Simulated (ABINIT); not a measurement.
Write the native input for ABINIT 10.8.3 (patched build) that does the following.

* Task: band structure
* Functional: AM05
* Potentials or basis: JTH PAW PBE v2.0
* Cutoff: 544 eV
* k mesh: 10 × 10 × 10
* Occupations: fermi-dirac, width 0.05 eV
* Spin: no spin polarisation
* Fine-grid cutoff: 1088.46 eV
* Exchange and correlation inside the PAW spheres: full angular mesh (pawxcdev 0, this build's default; the released program takes 1)

Crystal: TaC.

```
Ta C
1.0
     0.00000    2.22300    2.22300
     2.22300    0.00000    2.22300
     2.22300    2.22300    0.00000
Ta C
1 1
Direct
  0.00000 0.00000 0.00000
  0.50000 0.50000 0.50000
```

One way to write it, as run:

run.abi

```
ndtset 2

pp_dirpath "./"
pseudos "Ta.GGA_PBE-JTH.xml, C.GGA_PBE-JTH.xml"

acell 3*1.0 Angstrom
rprim
     0.0000000000     2.2230000000     2.2230000000
     2.2230000000     0.0000000000     2.2230000000
     2.2230000000     2.2230000000     0.0000000000
ntypat 2
znucl 73 6
natom 2
typat 1 2
xred
     0.0000000000     0.0000000000     0.0000000000
     0.5000000000     0.5000000000     0.5000000000

ecut 20.0
pawecutdg 40.0

ixc -120135

occopt 3
tsmear 0.05 eV

nstep 100

iomode 3
prtwf 0
prteig 0
prtebands 0
enunit 1
prtden1 1

kptopt1 1
ngkpt1 10 10 10
nshiftk1 1
shiftk1 0.0 0.0 0.0
nband1 13
tolvrs1 1.0e-9

iscf2 -2
getden2 1
nband2 17
nbdbuf2 2
tolwfr2 1.0e-12
kptopt2 -9
ndivsm2 8
prteig2 1
prtvol2 -3
kptbounds2
     0.0000000000     0.0000000000     0.0000000000
     0.5000000000     0.0000000000     0.5000000000
     0.5000000000     0.2500000000     0.7500000000
     0.3750000000     0.3750000000     0.7500000000
     0.0000000000     0.0000000000     0.0000000000
     0.5000000000     0.5000000000     0.5000000000
     0.6250000000     0.2500000000     0.6250000000
     0.5000000000     0.2500000000     0.7500000000
     0.5000000000     0.5000000000     0.5000000000
     0.3750000000     0.3750000000     0.7500000000
```

Potentials or basis: JTH PAW PBE v2.0.

Launch:

```sh
$ abinit run.abi > log 2>&1
```

It gave:

```json
{"Pressure": "-3.2 GPa", "Band gap on the k mesh": "none (metal or under the smearing width)", "Valence electrons inside the program's atomic spheres": "Ta 10.73; C 2.47"}
```

Caveat: the PAW data sets were made with another functional, which shifts forces and pressure a little; spin-orbit coupling is left out, which moves the levels of the heavy elements.

Run time: 46 s on 1 thread of Arm Neoverse V1 (shared host), peak memory 0.12 GiB.
